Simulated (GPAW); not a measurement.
NiHg:

```xyz
2
Lattice="2.9840 0.0000 0.0000 0.0000 2.9840 0.0000 0.0000 0.0000 3.1400" Properties=species:S:1:pos:R:3 pbc="T T T"
Hg    0.0000    0.0000    0.0000
Ni    1.4920    1.4920    1.5700
```

Base run:

```yaml
Program: GPAW 26.7.0
Functional: LDA
Potentials_or_basis: the program's PAW data sets (release 1.2.1) made for this functional
Cutoff: 600 eV
Basis: pw
k_mesh: 9 × 9 × 9
Occupations: gaussian, width 0.02 eV
Spin: collinear spin, ferromagnetic start
Starting_moments: "[0.0, 1.0] μB"
```

Its results: band gap on the k mesh none (metal or under the smearing width); pressure 5.1 GPa; net moment 0.00 μB per cell.

Task: The run is repeated on the same cell with these changes: functional from LDA to RPBE; occupations from gaussian, width 0.02 eV to gaussian, width 0.1 eV. What comes out?

Result: Band gap on the k mesh none (metal or under the smearing width); pressure 24.8 GPa; net moment 0.00 μB per cell.

Caveats: the stock nickel data set gives pressures a few GPa off other programs; so large a pressure means that the cell lies far from this level's equilibrium, or that cutoff or potentials fall short (some runs).

Wall-clock times with 2 atoms in the input: LDA single point, 72 s; RPBE single point, 74 s. They ran on one thread of Intel Xeon Platinum 8488C (Sapphire Rapids). This isn't a like-for-like benchmark. The hosts were shared with other jobs.
